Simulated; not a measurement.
NaTiO2:

```xyz
4
Lattice="1.5066 0.8698 5.3990 -1.5066 0.8698 5.3990 0.0000 -1.7397 5.3990" Properties=species:S:1:pos:R:3 pbc="T T T"
Ti    0.0000    0.0000    8.0986
Na    0.0000    0.0000    0.0000
O     0.0000    0.0000    3.8257
O     0.0000    0.0000   12.3714
```

The cell comes from a database or a generator and needn't be the stable form of this composition.

Base run:

| Quantity | Value |
| --- | --- |
| Program | unnamed code |
| Functional | PBEsol |
| Potentials or basis | all-electron LAPW, scalar-relativistic |
| Cutoff | 339 eV |
| Density cutoff | 1357 eV |
| Basis error allowed | 0.002 eV/atom |
| k mesh | 10 × 10 × 10 |
| Occupations | fermi-dirac, width 0.05 eV |
| Spin | no spin polarisation |
| Hubbard terms | Ti d U = 6 eV |

Its results: band gap on the k mesh none (metal or under the smearing width); pressure 0.9 GPa; largest force 0.109 eV/Å.

Q: The run is repeated on the same cell with these changes: hubbard terms from Ti d U = 6 eV to Ti d U = 2 eV. What comes out?

A: Band gap on the k mesh none (metal or under the smearing width); pressure -2.5 GPa; largest force 0.006 eV/Å.

Caveats: U is the effective U less J, on atomic orbitals that reach past the spheres; an odd number of electrons without spin polarisation forces a metal; a magnetic or distorted state may lie lower; U without spin polarisation on a metal has little footing.

Not every run made on this cell is shown here.

Run times: of two timed runs behind this (inputs of 4 atoms), the shorter took 31 s of wall time and the longer 32 s, on 2 threads of Arm Neoverse V2. Launch command: `dft run input.yaml --threads 2 --pin off --max-ram 8192MiB --backend cpu --events-out ev --progress --plain --runs-dir out`. The hosts were shared, and the program was a development build.
